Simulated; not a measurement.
**InGaP2: stationary points along a deformation path**

Method: DFT PBE, scalar-relativistic, plane waves, PAW. The runs took a 420 eV cutoff, a Γ-centred 12×12×12 mesh and Gaussian smearing (0.2 eV). No spin polarisation. Energies are free energies at this smearing, counted from the undisturbed cell; pressure is positive in compression.

The undisturbed cell (as given, not relaxed at this level; it stands at 0.1 GPa, and it needn't be the usual structure):

```
In Ga P
1.0
     2.02737    1.17050    6.63434
    -2.02737    1.17050    6.63434
     0.00000   -2.34101    6.63434
In Ga P
1 1 2
Direct
  0.50025 0.50025 0.50025
  0.00022 0.00022 0.00022
  0.11958 0.11958 0.11958
  0.62996 0.62996 0.62996
```

At fixed volume and fractional coordinates, lengths along (0.000, 0.000, 1.000) are scaled against those across it; ρ is that ratio over its starting value. V = 23.615 Å³/atom. Δσ is the stress along the axis less the mean stress across it (compression positive).

| ρ | ΔE (meV/atom) | Δσ (GPa) | space group |
| --- | --- | --- | --- |
| 0.800 | 423.8 | 42.65 | R3m |
| 0.850 | 212.5 | 28.61 | R3m |
| 0.920 | 52.1 | 13.17 | R3m |
| 0.960 | 12.1 | 6.10 | R3m |
| 1.000 | 0.0 | 0.06 | R3m |
| 1.050 | 15.3 | -6.30 | R3m |
| 1.100 | 56.4 | -11.56 | R3m |
| 1.200 | 190.8 | -19.42 | R3m |
| 1.300 | 362.0 | -23.57 | R3m |

Problem. How does the stress give the slope of the energy, and where is the energy stationary?

Solution. Along the path d ln(length) is 2/3 d ln ρ on the axis and −1/3 d ln ρ across it, so dE/d ln ρ = −(2/3) V Δσ: the energy falls with ρ where Δσ is positive. Δσ vanishes or changes sign between ρ = 1.000 and 1.050, a minimum (near 1.00 by linear interpolation). Pairs of stationary points between two samples would go unseen, and could change a minimum read from distant neighbours into a maximum.

Problem. Integrate that slope from ρ = 1 to 0.850 by the trapezoid rule.

Solution. With V/N in Å³ and 1 eV/Å³ = 160.2 GPa the slopes at ρ = 1.000, 0.960, 0.920, 0.850 are -6, -599, -1294, -2812 meV/atom per unit of ln ρ. The steps add 12.4 + 40.3 + 162.4 = 215.1 meV/atom, against 212.5 from the energies; the trapezoid rule misses the curvature of the slope within each step.

Forces appear on the atoms along this scan, and letting them relax would lower the energy and soften the response. The gap closes along the scan, which can put kinks into the curve.

Cost: 9 runs of about 5.3 core-minutes in all, on Intel Xeon Processor @ 2.70GHz (shared hosts).